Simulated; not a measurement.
# Co3Sn2: how the energy converges with the cutoff

Co3Sn2, P-6m2, a = 4.223 Å, c = 5.067 Å. The structure is a Materials Project entry; whether it is the stable form wasn't checked. The program: PBE, PAW, cutoff varied, Γ-centred 12×12×8 mesh on 5 atoms, Gaussian smearing 0.10 eV; collinear spin, largest moment 1.1 μB. Single points at one geometry, the cutoff alone changed; ΔE is the energy at zero smearing over the run at 700 eV. The run at 150 eV ended in another magnetic state and is left out. The runs up to 380 eV lie under the cutoff recommended for these PAW datasets.

| cutoff (eV) | ΔE (meV/atom) |
| --- | --- |
| 200 | 14949.82 |
| 250 | 2603.12 |
| 300 | 347.67 |
| 350 | 32.97 |
| 380 | 8.08 |
| 420 | 3.27 |
| 460 | 1.85 |
| 520 | 0.70 |
| 600 | ? |

Question: Assume ΔE falls exponentially with the cutoff, fit y = ln ΔE against x, the cutoff in eV, to the other rows, and predict the missing value.

Answer: y = 9.612, 7.864, 5.851, 3.496, 2.089, 1.185, 0.615, -0.357. Means x = 360.0, y = 3.7944; Σ(Δx)² = 81000, ΣΔxΔy = -2672; the slope is their ratio. y = 15.67 − 0.03298 x, a factor of ten per 70 eV. At 600 eV this gives ΔE = 0.02 meV/atom. The run gave 0.32, a ratio of 0.06. Between neighbouring rows the decay runs from a factor of ten per 49 eV to one per 235 eV, so one exponential is only a rough guide. The fast fall gives way to a slow tail, so a fit to low cutoffs promises convergence too early.

Cost: 11 runs of about 30 core-minutes in all, on AMD EPYC 7R43 (Zen 3) (shared hosts).